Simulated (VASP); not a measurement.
# AlPt (P2_13) in VASP: a series of runs

Aim: see how the results for AlPt move with the level of theory and the settings. Levels: PBEsol+U, PBE. Tasks: single point, relaxation of cell and atoms, relaxation of the volume alone.

Program: VASP 6.6.1. These are calculated values, not measurements. Logs are shortened: lines on timing, memory, paths and dates and some standing lists are left out, and cuts for length are marked.

## (1) The crystal as given

The structure is cubic, space group P2_13 (No. 198). Conventional cell: a = 4.879 Å, b = 4.879 Å, c = 4.879 Å, α = 90.00°, β = 90.00°, γ = 90.00°. Pt (site symmetry 3) has 7 Al at 2.60 to 2.63 Å as nearest neighbours. Al (site symmetry 3) is surrounded by 7 Pt at 2.60 to 2.63 Å.

The cell is a database's computed one.

## (2) Single point, PBEsol+U

Input file INCAR:

```
SYSTEM = AlPt
PREC = Accurate
ENCUT = 520
EDIFF = 1E-6
ISMEAR = -1
SIGMA = 0.05
LREAL = .False.
LASPH = .True.
NELM = 60
ALGO = Fast
ISIF = 2
LWAVE = .False.
LCHARG = .False.
LMAXMIX = 4
LDAU = .True.
LDAUTYPE = 2
LDAUL = 2 -1
LDAUU = 8 0
LDAUJ = 0 0
LDAUPRINT = 1
GGA = PS
NBANDS = 36
```

Input file KPOINTS:

```
Automatic mesh
0
Gamma
  5 5 5
  0 0 0
```

Input file POSCAR:

```
AlPt
1.0
    4.8789320700      0.0000000000      0.0000000000
    0.0000000000      4.8789320700      0.0000000000
    0.0000000000      0.0000000000      4.8789320700
Pt Al
4 4
Direct
    0.8449369400      0.6550630600      0.3449369400
    0.6550630600      0.3449369400      0.8449369400
    0.3449369400      0.8449369400      0.6550630600
    0.1550630600      0.1550630600      0.1550630600
    0.1559679000      0.3440321000      0.6559679000
    0.3440321000      0.6559679000      0.1559679000
    0.6559679000      0.1559679000      0.3440321000
    0.8440321000      0.8440321000      0.8440321000
```

Potentials or basis: VASP PAW PBE potentials, release 64 (Pt, Al).

Started as:

```
$ cat potpaw_PBE.64/Pt/POTCAR potpaw_PBE.64/Al/POTCAR > POTCAR
$ mpirun -np 1 vasp_std > vasp.out
```

OUTCAR:

```text
SYSTEM = AlPt
   PREC = Accurate
   ENCUT = 520
   EDIFF = 1E-6
   ISMEAR = -1
   LREAL = .False.
   LASPH = .True.
   NELM = 60
   ISIF = 2
   GGA = PS

 ion  position               nearest neighbor table
   1  0.845  0.655  0.345-   6 2.60   7 2.60   8 2.60   7 2.61   8 2.61   6 2.61   5 2.63   2 3.02
                             2 3.02   3 3.02   4 3.02   3 3.02   4 3.02
   2  0.655  0.345  0.845-   5 2.60   7 2.60   8 2.60   5 2.61   7 2.61   8 2.61   6 2.63   1 3.02
                             1 3.02   3 3.02   3 3.02   4 3.02   4 3.02
   3  0.345  0.845  0.655-   5 2.60   6 2.60   8 2.60   6 2.61   5 2.61   8 2.61   7 2.63   1 3.02
                             4 3.02   2 3.02   2 3.02   1 3.02   4 3.02
   4  0.155  0.155  0.155-   5 2.60   6 2.60   7 2.60   7 2.61   6 2.61   5 2.61   8 2.63   2 3.02
                             3 3.02   1 3.02   3 3.02   1 3.02   2 3.02
   5  0.156  0.344  0.656-   2 2.60   3 2.60   4 2.60   3 2.61   4 2.61   2 2.61   1 2.63   8 3.02
                             6 3.02   6 3.02   8 3.02   7 3.02   7 3.02
   6  0.344  0.656  0.156-   1 2.60   3 2.60   4 2.60   1 2.61   3 2.61   4 2.61   2 2.63   8 3.02
                             5 3.02   5 3.02   7 3.02   7 3.02   8 3.02
   7  0.656  0.156  0.344-   1 2.60   2 2.60   4 2.60   2 2.61   1 2.61   4 2.61   3 2.63   8 3.02
                             8 3.02   5 3.02   6 3.02   6 3.02   5 3.02
   8  0.844  0.844  0.844-   1 2.60   2 2.60   3 2.60   3 2.61   2 2.61   1 2.61   4 2.63   5 3.02
                             6 3.02   7 3.02   7 3.02   5 3.02   6 3.02

  LATTYP: Found a simple cubic cell.
 ALAT       =     4.8789320700

  Lattice vectors:

 A1 = (   4.8789320700,   0.0000000000,   0.0000000000)
 A2 = (   0.0000000000,   4.8789320700,   0.0000000000)
 A3 = (   0.0000000000,   0.0000000000,   4.8789320700)

Analysis of symmetry for initial positions (statically):
=====================================================================
 Subroutine PRICEL returns:
 Original cell was already a primitive cell.

 Routine SETGRP: Setting up the symmetry group for a
 simple cubic supercell.

 Subroutine GETGRP returns: Found 12 space group operations
 (whereof  3 operations were pure point group operations)
 out of a pool of 48 trial point group operations.

The static configuration has the point symmetry C_3 .
 The point group associated with its full space group is T   .

Analysis of symmetry for dynamics (positions and initial velocities):
=====================================================================
 Subroutine PRICEL returns:
 Original cell was already a primitive cell.

 Routine SETGRP: Setting up the symmetry group for a
 simple cubic supercell.

 Subroutine GETGRP returns: Found 12 space group operations
 (whereof  3 operations were pure point group operations)
 out of a pool of 48 trial point group operations.

The dynamic configuration has the point symmetry C_3 .
 The point group associated with its full space group is T   .

 Subroutine INISYM returns: Found 12 space group operations
 (whereof  3 operations are pure point group operations),
 and found     1 'primitive' translations

----------------------------------------------------------------------------------------

                                     Primitive cell

  volume of cell :     116.1380

  direct lattice vectors                    reciprocal lattice vectors
     4.878932070  0.000000000  0.000000000     0.204962886  0.000000000  0.000000000
     0.000000000  4.878932070  0.000000000     0.000000000  0.204962886  0.000000000
     0.000000000  0.000000000  4.878932070     0.000000000  0.000000000  0.204962886

  length of vectors
     4.878932070  4.878932070  4.878932070     0.204962886  0.204962886  0.204962886

  position of ions in fractional coordinates (direct lattice)
     0.844936940  0.655063060  0.344936940
[... 64 lines left out ...]
   NGX,Y,Z   is equivalent  to a cutoff of  12.27, 12.27, 12.27 a.u.
   NGXF,Y,Z  is equivalent  to a cutoff of  24.53, 24.53, 24.53 a.u.
 SYSTEM =  AlPt
   PREC   = accura    normal or accurate (medium, high low for compatibility)
   ISTART =      0    job   : 0-new  1-cont  2-samecut
   ICHARG =      2    charge: 1-file 2-atom 10-const
   ISPIN  =      1    spin polarized calculation?
   LNONCOLLINEAR =      F non collinear calculations
   LSORBIT =      F    spin-orbit coupling
   LASPH  =      T    aspherical Exc in radial PAW
   ENCUT  =  520.0 eV  38.22 Ry    6.18 a.u.   9.07  9.07  9.07*2*pi/ulx,y,z
   NELM   =     60;   NELMIN=  2; NELMDL= -5     # of ELM steps
   EDIFF  = 0.1E-05   stopping-criterion for ELM
   LREAL  =      F    real-space projection
   EDIFFG = 0.1E-04   stopping-criterion for IOM
   NSW    =      0    number of steps for IOM
   IBRION =     -1    ionic relax: 0-MD 1-quasi-New 2-CG
   NFREE  =      0    steps in history (QN), initial steepest desc. (CG)
   ISIF   =      2    stress and relaxation
   ISYM   =      2    0-nonsym 1-usesym 2-fastsym
   POTIM  = 0.5000    time-step for ionic-motion
   TEBEG  =    0.0;   TEEND  =   0.0 temperature during run
   PSTRESS=    0.0 pullay stress
   NELECT =      52.0000    total number of electrons
   NUPDOWN=      -1.0000    fix difference up-down
   EMIN   =  10.00;   EMAX   =-10.00  energy-range for DOS
   EFERMI =   0.00;   METHOD = LEGACY
   ISMEAR =    -1;   SIGMA  =   0.05  broadening in eV -4-tet -1-fermi 0-gaus
   EFERMI_NEDOS =   21; number of points for ismear=-14 and -15
   IALGO  =     68    algorithm
   IMIX   =      4    mixing-type and parameters
     AMIX     =   0.40;   BMIX     =  1.00
     AMIX_MAG =   1.60;   BMIX_MAG =  1.00
  volume/ion in A,a.u.               =      14.52        97.97
  Fermi-wavevector in a.u.,A,eV,Ry     =   1.252423  2.366737 21.341614  1.568564
  Thomas-Fermi vector in A             =   2.386324
   LORBIT       =      0    0 simple, 1 ext, 2 COOP (PROOUT), +10 PAW based schemes
 LDA+U is selected, type is set to LDAUTYPE =  2
   angular momentum for each species LDAUL =     2   -1
   U (eV)           for each species LDAUU =   8.0  0.0
   J (eV)           for each species LDAUJ =   0.0  0.0
   GGA     = PS    functional components
   LHFCALC =     F    Hartree Fock is set to
   AEXX    =    0.0000 exact exchange contribution
   IVDW    =     0    specifies the selected vdW correction
   LEPSILON=     F    determine dielectric tensor
   LRPA    =     F    only Hartree local field effects (RPA)
 non-spin polarized calculation
 RMM-DIIS sequential band-by-band and
  energy-cutoff  :      520.00
  volume of cell :      116.14
 maximum number of plane-waves:      3145
   NGX = 19   NGY = 19   NGZ = 19

atom =   1  type =  1  l = 2

 onsite density matrix

spin component  1
[... 116 lines left out ...]
  o =  0.9168  v = -0.3211  0.6596 -0.0196 -0.3385 -0.5889  0.0000  0.0000  0.0000  0.0000  0.0000      0.0000  0.0000  0.0000  0.0000  0.0000  0.0000  0.0000  0.0000  0.0000  0.0000
  o =  0.9168  v =  0.0000  0.0000  0.0000  0.0000  0.0000 -0.3211  0.6596 -0.0196 -0.3385 -0.5889      0.0000  0.0000  0.0000  0.0000  0.0000  0.0000  0.0000  0.0000  0.0000  0.0000
  o =  0.9168  v =  0.0000  0.0000  0.0000  0.0000  0.0000  0.5763 -0.0101 -0.5889 -0.5662  0.0196      0.0000  0.0000  0.0000  0.0000  0.0000  0.0000  0.0000  0.0000  0.0000  0.0000
  o =  0.9168  v =  0.5763 -0.0101 -0.5889 -0.5662  0.0196  0.0000  0.0000  0.0000  0.0000  0.0000      0.0000  0.0000  0.0000  0.0000  0.0000  0.0000  0.0000  0.0000  0.0000  0.0000
  o =  0.9194  v =  0.5774  0.5774  0.0000  0.5774 -0.0000  0.0000  0.0000  0.0000  0.0000  0.0000      0.0000  0.0000  0.0000  0.0000  0.0000  0.0000  0.0000  0.0000  0.0000  0.0000
  o =  0.9194  v =  0.0000  0.0000  0.0000  0.0000  0.0000  0.5774  0.5774  0.0000  0.5774 -0.0000      0.0000  0.0000  0.0000  0.0000  0.0000  0.0000  0.0000  0.0000  0.0000  0.0000
  o =  0.9216  v =  0.0000  0.4166  0.4165 -0.4166  0.6924  0.0000  0.0000  0.0000  0.0000  0.0000      0.0000  0.0000  0.0000  0.0000  0.0000  0.0000  0.0000  0.0000  0.0000  0.0000
  o =  0.9216  v =  0.0000  0.0000  0.0000  0.0000  0.0000  0.0000  0.4166  0.4165 -0.4166  0.6924      0.0000  0.0000  0.0000  0.0000  0.0000  0.0000  0.0000  0.0000  0.0000  0.0000
  o =  0.9216  v = -0.4811  0.2405 -0.6924  0.2405  0.4165  0.0000  0.0000  0.0000  0.0000  0.0000      0.0000  0.0000  0.0000  0.0000  0.0000  0.0000  0.0000  0.0000  0.0000  0.0000
  o =  0.9216  v =  0.0000  0.0000  0.0000  0.0000  0.0000 -0.4811  0.2405 -0.6924  0.2405  0.4165      0.0000  0.0000  0.0000  0.0000  0.0000  0.0000  0.0000  0.0000  0.0000  0.0000

 number of electron      51.9999994 magnetization

 Free energy of the ion-electron system (eV)
  ---------------------------------------------------
  ext. energy  EPLUGINS =         0.00000000
  ---------------------------------------------------
  free energy    TOTEN  =       -34.09785858 eV

  energy without entropy =      -34.07189847  energy(sigma->0) =      -34.08487852

 E-fermi :   9.7355     XC(G=0): -12.1804

 val. band max:        9.7191134133   @ k =   0.2000   0.2000   0.0000
 cond. band min:       9.7652865914   @ k =   0.2000   0.2000   0.2000
 fundamental gap:      0.0461731781
 Fermi energy:         9.7355033423

 k-point     1 :       0.0000    0.0000    0.0000
  band No.  band energies     occupation
      1      -0.8676      2.00000
      2       1.8955      2.00000
      3       1.8955      2.00000
      4       1.8955      2.00000
      5       3.0405      2.00000
      6       3.0405      2.00000
[... 418 lines left out ...]
     35      17.1873      0.00000
     36      17.2651      0.00000

------------------------ aborting loop because EDIFF is reached ----------------------------------------

  FORCE on cell =-STRESS in cart. coord.  units (eV):
  Direction    XX          YY          ZZ          XY          YZ          ZX
  --------------------------------------------------------------------------------------
  -------------------------------------------------------------------------------------
  Total      -10.8130865    -10.8130865    -10.8130865     -0.0000000      0.0000000      0.0000000
  in kB     -149.1715305   -149.1715305   -149.1715305     -0.0000000      0.0000000      0.0000000
  external PRESSURE =    -149.1715305 kB  Pullay stress =       0.0000000 kB

 VOLUME and BASIS-vectors are now :
 -----------------------------------------------------------------------------
  energy-cutoff  :      520.00
  volume of cell :      116.14
      direct lattice vectors                 reciprocal lattice vectors
     4.878932070  0.000000000  0.000000000     0.204962886  0.000000000  0.000000000
     0.000000000  4.878932070  0.000000000     0.000000000  0.204962886  0.000000000
     0.000000000  0.000000000  4.878932070     0.000000000  0.000000000  0.204962886

 POSITION                                       TOTAL-FORCE (eV/Angst)
 -----------------------------------------------------------------------------------
      4.12239      3.19601      1.68292         0.014279     -0.014279      0.014279
      3.19601      1.68292      4.12239        -0.014279      0.014279      0.014279
      1.68292      4.12239      3.19601         0.014279      0.014279     -0.014279
      0.75654      0.75654      0.75654        -0.014279     -0.014279     -0.014279
      0.76096      1.67851      3.20042         0.084214     -0.084214      0.084214
      1.67851      3.20042      0.76096        -0.084214      0.084214      0.084214
      3.20042      0.76096      1.67851         0.084214      0.084214     -0.084214
      4.11798      4.11798      4.11798        -0.084214     -0.084214     -0.084214
 -----------------------------------------------------------------------------------
    total drift:                                0.000000      0.000000      0.000000

  FREE ENERGIE OF THE ION-ELECTRON SYSTEM (eV)
  ---------------------------------------------------
  free  energy   TOTEN  =       -34.0978585795 eV

  energy  without entropy=      -34.0718984658  energy(sigma->0) =      -34.08487852
```

Wall time 52 s (1 thread of AMD EPYC 7R43 (Zen 3), shared host); peak memory 0.18 GiB.

Results:

```yaml
Free_energy: -34.0979 eV
Pressure: -14.9 GPa
Largest_force: 0.146 eV/Å
Band_gap_on_the_k_mesh: none (metal or under the smearing width)
```

Forces in eV/Å, atoms in the order of the input:
```
Pt   0.014 -0.014  0.014
Pt  -0.014  0.014  0.014
Pt   0.014  0.014 -0.014
Pt  -0.014 -0.014 -0.014
Al   0.084 -0.084  0.084
Al  -0.084  0.084  0.084
Al   0.084  0.084 -0.084
Al  -0.084 -0.084 -0.084
```

Levels at points of the mesh, in eV from the Fermi level:
```csv
k point,band 22,band 23,band 24,band 25,band 26,band 27,band 28,band 29,band 30,band 31
"(0.00, 0.00, 0.00)",-2.07,-2.07,-2.07,-0.79,-0.79,-0.79,4.05,4.05,4.05,4.24
```

Eigenvalues of the final occupation matrices:
```
    site  spin  trace               eigenvalues
site 1 d     1   4.60  0.92 0.92 0.92 0.92 0.92
site 1 d     2   4.60  0.92 0.92 0.92 0.92 0.92
site 2 d     1   4.60  0.92 0.92 0.92 0.92 0.92
site 2 d     2   4.60  0.92 0.92 0.92 0.92 0.92
site 3 d     1   4.60  0.92 0.92 0.92 0.92 0.92
site 3 d     2   4.60  0.92 0.92 0.92 0.92 0.92
site 4 d     1   4.60  0.92 0.92 0.92 0.92 0.92
site 4 d     2   4.60  0.92 0.92 0.92 0.92 0.92
```

Caveat: the PAW data sets were made with another functional, which shifts forces and pressure a little; U without spin polarisation on a metal has little footing; the U is typed as a test and isn't derived for this compound.

## (3) Relaxation of cell and atoms, PBE

Input file INCAR:

```
SYSTEM = AlPt
  ALGO = Normal
  EDIFF = 1E-6
  EDIFFG = -0.01
  ENCUT = 600
  GGA = PE
  IBRION = 2
  ISIF = 3
  ISMEAR = -1
  LASPH = .TRUE.
  LCHARG = .FALSE.
  LREAL = .FALSE.
  LWAVE = .FALSE.
  NELM = 60
  NSW = 40
  PREC = Accurate
  PSTRESS = 0
  SIGMA = 0.05
```

Input file KPOINTS:

```
k-points
0
G
  5 5 5
  0 0 0
```

POSCAR is that of step 2.

Potentials or basis: VASP PAW PBE potentials, release 64 (Pt, Al).

Started as:

```
$ cat potpaw_PBE.64/Pt/POTCAR potpaw_PBE.64/Al/POTCAR > POTCAR
$ mpirun -np 1 vasp_std > vasp.out
```

It took 3.5 min on 1 thread of AMD EPYC, shared host; peak memory 0.23 GiB.

The run converged. Its results:

```
Free energy                            : -47.6990 eV
Relaxed volume                         : 14.85 Å³/atom
Relaxed cell                           : a = 4.916 Å, b = 4.916 Å, c = 4.916 Å, α = 90.00°, β = 90.00°, γ = 90.00°
Space group after relaxing (to 0.05 Å) : P2_13 (No. 198)
Energy gained by relaxing              : 4.4 meV/atom
Ionic steps                            : 3
Pressure after relaxing                : 0.0 GPa
Largest force after relaxing           : 0.006 eV/Å
Band gap on the k mesh                 : none (metal or under the smearing width)
```

Forces on the atoms (eV/Å):
```
Pt   0.003 -0.003  0.003
Pt  -0.003  0.003  0.003
Pt   0.003  0.003 -0.003
Pt  -0.003 -0.003 -0.003
Al   0.000  0.000  0.000
Al   0.000  0.000  0.000
Al   0.000  0.000  0.000
Al   0.000  0.000  0.000
```

Step by step:
```tsv
step	energy change (eV)	largest force (eV/Å)	pressure (GPa)	volume (Å³)
1	0.0000	0.0250	4.37	116.14
2	0.0448	0.0327	-5.92	122.92
3	-0.0348	0.0056	-0.03	118.77
```

Final structure:
```xyz
8
Lattice="4.9156 0.0000 0.0000 0.0000 4.9156 0.0000 0.0000 0.0000 4.9156" Properties=species:S:1:pos:R:3 pbc="T T T"
Pt    4.1535    3.2199    1.6957
Pt    3.2199    1.6957    4.1535
Pt    1.6957    4.1535    3.2199
Pt    0.7621    0.7621    0.7621
Al    0.7664    1.6914    3.2242
Al    1.6914    3.2242    0.7664
Al    3.2242    0.7664    1.6914
Al    4.1492    4.1492    4.1492
```

Levels at points of the mesh, in eV from the Fermi level:
```tsv
k point	band 24	band 25	band 26	band 27	band 28	band 29
(0.00, 0.00, 0.00)	-1.73	-0.26	-0.26	-0.26	4.05	4.05
```

(Part 1 of 2 ends here.)
